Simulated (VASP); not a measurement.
Runs of VASP 6.6.1 on GaSb. Symmetry: I-4m2, No. 119, tetragonal system. Conventional cell: a = 5.507 Å, b = 5.507 Å, c = 3.181 Å, α = 90.00°, β = 90.00°, γ = 90.00°. Sb (site symmetry -4m2) is surrounded by 4 Ga at 2.87 Å and 2 Sb at 3.18 Å. Around Ga (site symmetry -4m2) lie 4 Sb at 2.87 Å and 2 Ga at 3.18 Å. Measurements of this composition are mostly on another form, of space group No. 216.

```tsv
potentials or basis	cell	k mesh	cutoff (eV)	smearing	mesh quality	gap on the mesh (eV)	pressure (GPa)
VASP PAW PBE potentials, release 64 (Sb_d_GW, Ga_d_GW)	as given	5 × 5 × 5	450	gaussian 0.02 eV	coarse	none	-
VASP PAW PBE potentials, release 64 (Sb_d_GW, Ga_d_GW)	as given	6 × 6 × 6	500	gaussian 0.02 eV	coarse	none	0.3
VASP PAW PBE potentials, release 64 (Sb_d_GW, Ga_d_GW)	as given	5 × 5 × 5	500	gaussian 0.02 eV	coarse	none	(a)
VASP PAW PBE potentials, release 64 (Sb, Ga_d)	as given	10 × 10 × 10	520	fermi-dirac 0.05 eV	not flagged	none	0.2
VASP PAW PBE potentials, release 64 (Sb, Ga_d)	atoms moved at random, drawn with an rms of 0.05 Å	10 × 10 × 10	520	fermi-dirac 0.05 eV	not flagged	none	0.3
```

Alike in all rows: task single point; level PBE; no spin polarisation.

Task: Estimate the missing entries.

Result: (a) 0.0.

Caveats: some runs use coarse meshes; the cutoff is under 1.25 times the usual one of these potentials, so pressure, stress and relaxed cells hold a basis-set (Pulay) error (some runs).

A k mesh can miss the band edges, and the runs leave out spin-orbit coupling on Ga, Sb.

A gap of «none» marks a metal or a gap under the smearing width.

The runs don't all hold the same shells in valence.

Time and hardware: 5 timed runs behind this (PBE single point; inputs of 2 atoms) took 40 s to 7.4 min of wall time each (median 45 s), on one MPI rank of various AMD EPYC and Intel Xeon processors. Launch command: `mpirun -np 1 vasp_std > vasp.out`. The hosts were shared with other jobs, which can slow a run.
